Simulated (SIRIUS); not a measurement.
## SiRu under changes of volume

One of the cells (12.647 Å³/atom); the others are scaled copies at fixed shape and fractional positions:

```
CELL_PARAMETERS angstrom
2.93544 0.00000 0.00000
0.00000 2.93544 0.00000
0.00000 0.00000 2.93544
ATOMIC_POSITIONS crystal
Ru 0.00000 0.00000 0.00000
Si 0.50000 0.50000 0.50000
```

The cell comes from a database or a generator and needn't be the stable form of this composition.

```yaml
Program: SIRIUS 7.10.0
Functional: PBEsol
Potentials_or_basis: PseudoDojo 0.4.1 PBEsol standard (scalar relativistic)
Cutoff: 1152 eV
Density_cutoff: 4606 eV
k_mesh: 9 × 9 × 9
Occupations: fermi-dirac, width 0.05 eV
Spin: no spin polarisation
```

| volume (Å³/atom) | energy over the lowest point (meV/atom) | pressure (GPa) |
| --- | --- | --- |
| 11.655 | 34.36 | 18.0 |
| 11.903 | 11.97 | 10.9 |
| 12.151 | 0.00 | 4.5 |
| 12.647 | 3.50 | -6.5 |
| 12.895 | 17.12 | -11.1 |
| 13.143 | ? | ? |

Problem. What does the run at 13.143 Å³/atom give?

Solution. Energy over the lowest point 37.56 meV/atom; pressure -15.2 GPa.

Worked out: A Birch-Murnaghan fit of order 3 (a polynomial in V^(-2/3)) to the other rows has its minimum at 12.34 Å³/atom with B0 = V·E''(V) = 279 GPa and B' = 4.2. It gives 37.65 meV/atom at 13.143 Å³/atom, against the run's 37.56, and -dE/dV = -15.3 GPa, against -15.2.

Energies are extrapolated to zero smearing.

Run times: 6 timed runs behind this (PBEsol single point; inputs of 2 atoms) needed 27 to 30 s of wall time each (median 28 s), on one thread of Arm Neoverse V2. The hosts were shared with other jobs.
